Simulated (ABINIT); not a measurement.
CuAu3:

```xyz
4
Lattice="3.9800 0.0000 0.0000 0.0000 3.9800 0.0000 0.0000 0.0000 3.9800" Properties=species:S:1:pos:R:3 pbc="T T T"
Au    1.9900    1.9900    0.0000
Au    1.9900    0.0000    1.9900
Au    0.0000    1.9900    1.9900
Cu    0.0000    0.0000    0.0000
```

Base run:

| Item | Value |
| --- | --- |
| Program | ABINIT 10.8.3 (patched build) |
| Functional | PBEsol |
| Potentials or basis | JTH PAW PBE v2.0 |
| Cutoff | 707 eV |
| k mesh | 7 × 7 × 7 |
| Occupations | fermi-dirac, width 0.05 eV |
| Spin | no spin polarisation |

Its results: band gap on the k mesh none (metal or under the smearing width); pressure -0.4 GPa.

Problem. The run is repeated on the same cell with these changes: potentials or basis from JTH PAW PBE v2.0 to PseudoDojo NC SR PBEsol v0.4 stringent; cutoff from 707 eV to 1415 eV; valence electrons from 52 to 76. What comes out?

Solution. Band gap on the k mesh none (metal or under the smearing width); pressure -1.3 GPa.

Caveats: the PAW data sets were made with another functional, which shifts forces and pressure a little (some runs).

Run times: of two timed runs behind this (PBEsol single point; inputs of 4 atoms), the shorter took 96 s of wall time and the longer 5.6 min, on one thread of Intel Xeon 6975P-C (Granite Rapids). Launch command: `abinit run.abi > log 2>&1`. The hosts were shared, so the times are rough.
